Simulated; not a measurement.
**Two states of NiF$_{2}$**

```
CELL_PARAMETERS angstrom
4.70832 0.00000 0.00000
0.00000 9.41664 0.00000
0.00000 0.00000 3.12247
ATOMIC_POSITIONS crystal
F 0.30369 0.15185 0.00000
F 0.30369 0.65185 0.00000
F 0.19631 0.40185 0.50000
F 0.19631 0.90185 0.50000
F 0.69631 0.34815 0.00000
F 0.69631 0.84815 0.00000
F 0.80369 0.09816 0.50000
F 0.80369 0.59815 0.50000
Ni 0.00000 0.00000 0.00000
Ni 0.00000 0.50000 0.00000
Ni 0.50000 0.25000 0.50000
Ni 0.50000 0.75000 0.50000
```

Method: r2SCAN; PAW, plane waves to 500 eV, 4×2×6 Γ-centred mesh, fermi-dirac occupations (width 0.1 eV), atoms fixed.

State A: Ni9 up, Ni10 up, Ni11 down, Ni12 down (collinear spin). State B: Ni9 up, Ni10 down, Ni11 up, Ni12 down (collinear spin).

Task: Compare the two self-consistent states.

Result: State A is lower by 4.3 meV an atom at zero smearing.

| state | free energy (meV/atom) | largest moment in a small sphere (μB) | net moment (μB/cell) | gap on mesh (eV) | pressure (GPa) | largest force (eV/Å) |
| --- | --- | --- | --- | --- | --- | --- |
| A | 0.0 | 1.72 | 0.00 | 3.01 | -5.4 | 0.04 |
| B | 4.3 | 1.73 | 0.00 | 2.96 | -5.2 | 0.08 |

Origin: a database entry at a rescaled volume. Caveats: gaps of Fe, Co and Ni magnets come out low on these datasets.

Of two timed runs behind this (inputs of 12 atoms), the shorter needed 2.5 min of wall time and the longer 2.8 min, on 2 threads of AMD EPYC 7R43 (Zen 3). Launch command: `dft run input.yaml --threads 2 --pin off --max-ram 5120MiB --backend cpu --events-out ev --progress --plain --runs-dir out`. The hosts were shared, and the program was a development build.
